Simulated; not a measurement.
# Deforming SnPt

```
Sn Pt
1.0
     4.10140    0.00000    0.00000
    -2.05070    3.55192    0.00000
     0.00000    0.00000    5.44050
Sn Pt
2 2
Direct
  0.33333 0.66667 0.25000
  0.66667 0.33333 0.75000
  0.00000 0.00000 0.00000
  0.00000 0.00000 0.50000
```

Atom numbers follow the list: Sn1, Sn2, Pt3, Pt4.

The cell is COD entry 1537667, as deposited and not checked against the literature; nothing was relaxed.

Spin–orbit coupling is left out, though it moves levels of the heavy atoms by tenths of an eV or more.

Method: DFT, PBEsol, all-electron LAPW, scalar-relativistic.

Sampling and basis: a Γ-centred 9×9×6 k mesh, Fermi–Dirac smearing of 0.08 eV, basis error target 0.5 meV/atom, no spin polarisation.

The unchanged cell is at 1.62 GPa.

In a metal, stresses and small energies carry noise from the k mesh.

x, y and z are the Cartesian axes of the cell as listed; fractional coordinates follow a strain, and an engineering shear is twice the off-diagonal strain component.

(1) With this change (equal xy, yz and zx engineering shear strains of -2 %), what becomes of the energy and stress and forces?

With equal xy, yz and zx engineering shear strains of -1 %: energy change +1 meV/atom; stress change (xx, yy, zz, yz, xz, xy) 0.05, 0.04, 0.03, 0.72, 0.72, 0.68 GPa, compression positive; change of the force on Sn1 (-0.102, -0.001, -0.004) eV/Å.

(2) With this change (equal xy, yz and zx engineering shear strains of +1 %), what becomes of the energy and stress and forces?

(3) With this change (equal xy, yz and zx engineering shear strains of +2 %), what becomes of the energy and stress and forces?

Results:

(1) Energy change +5 meV/atom; stress change (xx, yy, zz, yz, xz, xy) 0.22, 0.16, 0.14, 1.49, 1.49, 1.41 GPa, compression positive; change of the force on Sn1 (-0.211, -0.005, -0.016) eV/Å.

(2) Energy change +1 meV/atom; stress change (xx, yy, zz, yz, xz, xy) 0.05, 0.04, 0.03, -0.69, -0.69, -0.65 GPa, compression positive; change of the force on Sn1 (0.094, -0.001, -0.004) eV/Å.

(3) Energy change +5 meV/atom; stress change (xx, yy, zz, yz, xz, xy) 0.21, 0.16, 0.13, -1.36, -1.36, -1.28 GPa, compression positive; change of the force on Sn1 (0.183, -0.004, -0.015) eV/Å.

Cost: 5 timed runs behind this (inputs of 4 atoms) took 91 s to 3.7 min of wall time each (median 3.4 min), on one thread of Intel Xeon 6975P-C (Granite Rapids). Launch command: `dft run input.yaml --threads 1 --pin off --max-ram 4096MiB --backend cpu --events-out ev --progress --plain --runs-dir out`. The hosts were shared, so the times are rough. The program was a development build.
